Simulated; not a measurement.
**CaS (Oldhamite) under changes of volume**

One of the cells (22.979 Å³/atom); the others are scaled copies at fixed shape and fractional positions:

```
Ca S
1.0
     0.00000    2.84300    2.84300
     2.84300    0.00000    2.84300
     2.84300    2.84300    0.00000
Ca S
1 1
Cartesian
  0.0000 0.0000 0.0000
  2.8430 2.8430 2.8430
```

| Property | Result |
| --- | --- |
| Program | unnamed code |
| Functional | PBE |
| Potentials or basis | built-in PAW |
| Cutoff | 420 eV (not typed: the program's choice for these potentials) |
| k mesh | 8 × 8 × 8 |
| Occupations | fermi-dirac, width 0.05 eV |
| Spin | no spin polarisation |

```tsv
volume (Å³/atom)	energy over the lowest point (meV/atom)	pressure (GPa)	gap on the mesh (eV)
21.600	?	?	?
22.060	12.58	3.5	2.25
22.519	4.68	2.1	2.30
22.979	0.61	0.8	2.35
23.439	0.00	-0.4	2.40
23.898	2.52	-1.4	2.44
24.358	7.86	-2.3	2.47
```

**Question.** What does the run at 21.600 Å³/atom give?

**Answer.** Energy over the lowest point 24.71 meV/atom; pressure 5.0 GPa; gap on the mesh 2.20 eV.

Worked out: A Birch-Murnaghan fit of order 3 (a polynomial in V^(-2/3)) to the other rows has its minimum at 23.29 Å³/atom with B0 = V·E''(V) = 57 GPa and B' = 4.2. It gives 24.76 meV/atom at 21.600 Å³/atom, against the run's 24.71, and -dE/dV = 5.0 GPa, against 5.0. A parabola through the other rows of the gap, of slope 3 eV per unit of ln V there, extrapolates to 2.19 eV, against the run's 2.20.

Energies are extrapolated to zero smearing.

A mesh can miss the band edges.

Run times: 7 timed runs behind this (PBE single point; inputs of 2 atoms) took 0.76 to 1.1 s of wall time each (median 0.79 s), on one thread of Intel Xeon at 2.3 GHz. Launch command: `dft run input.yaml --threads 1 --pin off --max-ram 3584MiB --backend cpu --events-out ev --progress --plain --runs-dir out`. The hosts were shared, so the times are rough. The program was a development build.
